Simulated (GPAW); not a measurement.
TaF3: equation of state with PBEsol

TaF3:

```
Ta F
1.0
     3.90120    0.00000    0.00000
     0.00000    3.90120    0.00000
     0.00000    0.00000    3.90120
Ta F
1 3
Cartesian
  0.0000 0.0000 0.0000
  0.0000 0.0000 1.9506
  0.0000 1.9506 0.0000
  1.9506 0.0000 0.0000
```

* Program: GPAW 26.7.0
* Task: equation of state
* Functional: PBEsol
* Potentials or basis: PAW data sets generated in the run's folder for this functional
* Cutoff: 800 eV
* Basis: pw
* k mesh: 7 × 7 × 7
* Occupations: fermi-dirac, width 0.05 eV
* Spin: no spin polarisation

| Property | Result |
| --- | --- |
| Equilibrium volume | 16.90 Å³/atom (rough: see the caveat) |
| Bulk modulus | 126 GPa (rough) |

Energy against volume, from the lowest point:
```tsv
volume (Å³/atom)	energy (meV/atom)
13.953	239.06
14.250	179.27
14.547	128.21
14.843	85.54
15.140	50.38
15.437	22.13
15.734	0.00
```

Wall time 3.5 min on 1 thread of Arm Neoverse V2, with other jobs on the host, peak memory 0.32 GiB.

Caveat: the minimum lies near or beyond the end of the volumes run. Spin-orbit coupling is left out, which matters for the levels of Ta.
